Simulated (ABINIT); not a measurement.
The system is TiSi.

```
Ti Si
1.0
     3.79895    0.00000    0.00000
     0.00000    1.80670    2.13948
     0.00000   -1.80670    2.13948
Ti Si
1 1
Direct
  0.00000 0.04484 0.04484
  0.50000 0.55666 0.55666
```

The cell comes from a database or a generator and needn't be the stable form of this composition.

| Property | Result |
| --- | --- |
| Program | ABINIT 10.8.3 (patched build) |
| Task | relaxation of cell and atoms |
| Functional | PBEsol |
| Potentials or basis | PseudoDojo NC SR PBEsol v0.4.1 standard |
| Cutoff | 1143 eV |
| k mesh | 5 × 8 × 8 |
| Occupations | fermi-dirac, width 0.05 eV |
| Spin | no spin polarisation |

At the start: pressure -4.3 GPa; volume 14.68 Å³/atom.

How do energy, volume and symmetry change on relaxing?

Over 16 steps the energy falls by 10.7 meV/atom and the volume is 14.17 Å³/atom (-3.5 %); space group Cmmm (No. 65, to 0.05 Å).

The path:
```tsv
step	energy change (eV)	largest force (eV/Å)	pressure (GPa)	volume (Å³)
1	0.0000	0.0412	-4.34	29.37
2	-0.0095	0.0460	-2.62	28.98
3	-0.0169	0.0541	0.57	28.31
4	-0.0178	0.0538	0.57	28.30
5	-0.0205	0.0480	0.08	28.33
6	-0.0206	0.0461	0.00	28.34
7	-0.0207	0.0407	-0.10	28.35
8	-0.0209	0.0302	-0.19	28.37
9	-0.0211	0.0153	-0.19	28.37
10	-0.0213	0.0057	-0.10	28.36
11	-0.0213	0.0037	-0.02	28.35
12	-0.0213	0.0038	0.02	28.34
13	-0.0214	0.0034	0.04	28.34
14	-0.0214	0.0019	0.04	28.34
15	-0.0214	0.0004	0.01	28.34
16	-0.0214	0.0000	0.00	28.34
```

Final structure:
```
CELL_PARAMETERS angstrom
3.77179 0.00000 0.00000
0.00000 1.81398 2.07106
0.00000 -1.81398 2.07106
ATOMIC_POSITIONS crystal
Ti 0.00000 0.05075 0.05075
Si 0.50000 0.55075 0.55075
```

Time and hardware: the PBEsol cell relaxation behind this (2 atoms in its input) took 15 min of wall time on one thread of Arm Neoverse V2. Command: `abinit run.abi > log 2>&1`. The host was shared, so the time is rough.
